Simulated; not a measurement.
# MoSe2: the gap under strain

MoSe2, P6_3/mmc, a = 3.277 Å, c = 12.738 Å. The program: PBE+D3(BJ), PAW, 420 eV, Γ-centred 9×9×2 mesh on 6 atoms, Gaussian smearing 0.02 eV; no spin polarisation. Series: equal strain along all axes, cell held, atoms relaxed; x is the strain in per cent. The gap is sought over the whole zone.

| x (%) | gap y (eV) |
| --- | --- |
| -4.5 | ? |
| -3.0 | 0.544 |
| -1.5 | 0.651 |
| 0.0 | 0.739 |
| 1.5 | 0.811 |
| 3.0 | 0.804 |
| 4.5 | 0.624 |

Task: Fit y = E0 + c1 x + c2 x² to the other rows, give the deformation potential for this strain, and predict the missing gap.

Result: Least squares on the rows shown. y = 0.7686 + 0.03934 x − 0.01440 x². The deformation potential is 100 c1 = 3.93 eV per unit strain of each axis, or a third of that, 1.31 eV, as the usual dE_g/d ln V. The two rows next to zero alone give 5.33 eV per unit strain, the better figure for small strains. With a term in x³ added, the coefficient of x becomes 0.06480, 65 % more, which shows how far this figure hangs on the form. At x = -4.5 the fit asked for gives 0.300 eV. The run gave 0.417 eV, so the fit is 0.117 eV too low, 30 % of the span of the series, against an rms of 0.030 eV on the fitted rows. The row lies outside the fitted range. With a term in x³ added, a fit to the same known rows predicts 0.524 eV, which misses by about as much or more on the other side: the known rows don't fix the higher terms. Also, a band edge changes its point in the zone among the fitted rows, which can bend the series.

Spin-orbit coupling is left out; it would lift a valence top of Se p states by 0.1 to 0.15 eV. Semilocal functionals give gaps under the measured ones; changes of the gap mostly carry over better.

Run times: 14 of the runs behind this (inputs of 6 atoms) needed 12 to 48 s of wall time each (median 38 s), on one thread of Intel Xeon Platinum 8259CL (Skylake/Cascade Lake). Of these: PBE+D3(BJ) single point, 12 s; PBE+D3(BJ) relaxation (6 runs), 37 to 48 s each. Launch command: `dft run input.yaml --threads 1 --pin off --max-ram 2560MiB --backend cpu --events-out ev --progress --plain --runs-dir out`. This isn't a like-for-like benchmark. The hosts were shared, and the program was a development build.
